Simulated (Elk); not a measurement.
Pb, 2 atoms in the cell. It takes space group C2/m (No. 12, monoclinic). The conventional cell has a = 6.077 Å, b = 3.501 Å, c = 6.452 Å, α = 90.00°, β = 109.14°, γ = 90.00°. Around Pb (site symmetry m) lie 10 Pb at 3.34 to 3.51 Å. This isn't the form of Pb at room conditions, which is fcc.

```yaml
Program: Elk 11.2.3 (patched build)
Task: single point
Functional: PBE
Potentials_or_basis: APW+lo converged
rgkmax: 10
k_mesh: 9 × 9 × 5
Occupations: fermi-dirac, width 0.05 eV
Spin: no spin polarisation
tasks: "[0, 33, 43, 53]"
Muffin-tin_radii: Pb 2.8 bohr
gmaxvr: 20
lmaxapw: 10
lmaxo: 10
nrmtscf: 1.5
nxlo: 2
lorbcnd: yes
nempty: 8
epspot: 1e-06
epsengy: 1e-05
maxscl: 120
tforce: yes
tshift: no
```

Potentials or basis: APW+lo converged.

Launch:

```bash
$ OMP_NUM_THREADS=2 elk
```

Hardware: 2 threads of Arm Neoverse V2, on a shared host.

**Question.** How long does it take, and how much memory?

**Answer.** Wall time 4.1 min on 2 threads of Arm Neoverse V2, with other jobs on the host, peak memory 0.31 GiB. Counts: scf iterations 17, k points 115, basis 641.
